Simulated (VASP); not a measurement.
BaAlSn:

```xyz
3
Lattice="4.3422 -0.1481 0.2472 -2.2994 4.4876 -0.0057 0.2725 0.1500 5.1273" Properties=species:S:1:pos:R:3 pbc="T T T"
Ba    2.4096    1.5424    5.2841
Al    2.1781    4.4131    2.8047
Sn    0.0429    3.0234    2.6486
```

The cell comes from a database or a generator and needn't be the stable form of this composition.

The cell isn't the ideal one: cell sheared at random, sigma 0.06, atoms nudged by 0.01 Å.

- Program: VASP 6.6.1
- Task: relaxation of cell and atoms
- Functional: PBE
- Potentials or basis: VASP PAW PBE potentials, release 64 (Ba_sv, Al, Sn_d)
- Cutoff: 600 eV
- k mesh: 7 × 6 × 5
- Occupations: methfessel-paxton, width 0.2 eV
- Spin: no spin polarisation

At the start: pressure 2.1 GPa; volume 32.59 Å³/atom.

**Question.** Where does the relaxation end?

**Answer.** Over 10 steps the energy falls by 148.1 meV/atom and the volume is 32.91 Å³/atom (+1.0 %); space group P-6m2 (No. 187, to 0.05 Å).

The path:
```csv
step,energy change (eV),largest force (eV/Å),pressure (GPa),volume (Å³)
1,0.0000,0.7198,2.08,97.78
2,-0.3354,0.2819,-1.39,103.50
3,-0.3501,0.3896,-1.98,105.13
4,-0.4266,0.4395,-0.31,99.79
5,-0.4267,0.4478,-0.24,99.58
6,-0.4427,0.1000,0.06,98.57
7,-0.4429,0.0504,0.11,98.44
8,-0.4438,0.0231,0.01,98.73
9,-0.4441,0.0106,-0.07,98.97
10,-0.4442,0.0077,0.01,98.74
```

Final structure:
```xyz
3
Lattice="4.6939 -0.0077 -0.0028 -2.3483 4.0629 -0.0003 0.0049 0.0029 5.1828" Properties=species:S:1:pos:R:3 pbc="T T T"
Ba    2.3512    1.3499    5.1796
Al    0.0043    0.0015    2.6033
Sn    0.0000    2.7096    2.5796
```

Timing: the PBE cell relaxation behind this (3 atoms in its input) took 13 min of wall time on one MPI rank of Intel Xeon Platinum 8559C (Emerald Rapids). Launch command: `mpirun -np 1 vasp_std > vasp.out`. The host was shared with other jobs.
